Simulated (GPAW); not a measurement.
Runs of GPAW 26.7.0 on PtSe2 (Sudovikovite). It takes space group P-3m1 (No. 164, trigonal). Conventional cell: a = 3.724 Å, b = 3.724 Å, c = 5.062 Å, α = 90.00°, β = 90.00°, γ = 120.00°. Around Pt (site symmetry -3m) lie 6 Se at 2.49 Å. Around Se (site symmetry 3m) lie 3 Pt at 2.49 Å. 

| task | level | potentials or basis | cell | k mesh | cutoff (eV) | maxiter | optimizer | fmax | max steps | convergence | gap on the mesh (eV) | pressure (GPa) | largest force (eV/Å) |
| --- | --- | --- | --- | --- | --- | --- | --- | --- | --- | --- | --- | --- | --- |
| single point | PBEsol | PAW data sets generated in the run's folder for this functional, pw | as given | 8 × 8 × 5 | 600 | 150 | - | - | - | - | none | 2.2 | (b) |
| relaxation of cell and atoms | PBE | GPAW PAW data sets (gpaw-data 1.2.1), pw | relaxed | 6 × 6 × 4 | 600 | 150 | BFGS | 0.02 eV/Å | 60 | density=1e-05 forces=0.0001 | 1.13 | 0.1 | 0.01 |
| relaxation of cell and atoms | PBE | GPAW PAW data sets (gpaw-data 1.2.1), pw | relaxed to 2 GPa | 6 × 6 × 4 | 600 | 150 | BFGS | 0.02 eV/Å | 60 | density=1e-05 forces=0.0001 | none | 2.0 | - |
| relaxation of cell and atoms | PBE | GPAW PAW data sets (gpaw-data 1.2.1), pw | relaxed to 5 GPa | 6 × 6 × 4 | 600 | 150 | BFGS | 0.02 eV/Å | 60 | density=1e-05 forces=0.0001 | none | 5.0 | - |
| single point | PBEsol | PAW data sets generated in the run's folder for this functional, pw | atoms moved at random, drawn with an rms of 0.05 Å | 8 × 8 × 5 | 600 | 150 | - | - | - | - | none | 2.1 | 1.96 |
| relaxation of cell and atoms | PBE | GPAW PAW data sets (gpaw-data 1.2.1), pw | relaxed to 20 GPa | 6 × 6 × 4 | 600 | 150 | BFGS | 0.02 eV/Å | 60 | density=1e-05 forces=0.0001 | none | 20.0 | 0.01 |
| single point | LDA | the program's PAW data sets (release 1.2.1) made for this functional, pw | as given | 7 × 7 × 4 | 450 | 120 | - | - | - | default | none | -1.0 | (a) |
| relaxation of cell and atoms | PBE | GPAW PAW data sets (gpaw-data 1.2.1), pw | relaxed to 30 GPa | 6 × 6 × 4 | 600 | 150 | BFGS | 0.02 eV/Å | 60 | density=1e-05 forces=0.0001 | none | 30.0 | - |
| relaxation of cell and atoms | PBE | GPAW PAW data sets (gpaw-data 1.2.1), pw | relaxed to 10 GPa | 6 × 6 × 4 | 600 | 150 | BFGS | 0.02 eV/Å | 60 | density=1e-05 forces=0.0001 | none | 10.0 | 0.01 |

Alike in all rows: no spin polarisation; smearing fermi-dirac 0.05 eV.

Task: Fill in the values left out.

Result: (a) 0.18; (b) 0.37.

Caveats: the real-space grid changes only in steps as the cell moves (some runs); spin-orbit coupling is left out, which moves the levels of the heavy elements (some runs); this functional lacks dispersion, which binds the layers, so the pressure and a relaxed spacing across them are unreliable, and here the layers came unbound (some runs); the cutoff is short for stress and forces, so pressures can be off by a GPa or more (some runs).

A k mesh can miss the band edges, and the runs leave out spin-orbit coupling on Pt, Se.

A gap of «none» marks a metal or a gap under the smearing width.

Wall-clock times with 3 atoms in the input: LDA single point, 13 s on one thread of Arm Neoverse V2; PBEsol single point (2 runs), 49 s to 3 min each on one thread of Arm Neoverse V2; PBE cell relaxation (6 runs), 1.8 to 3.1 min each on one thread of AMD EPYC 9R45 (Zen 5). Each time covers all that its run computed. The hosts were shared with other jobs, which can slow a run.
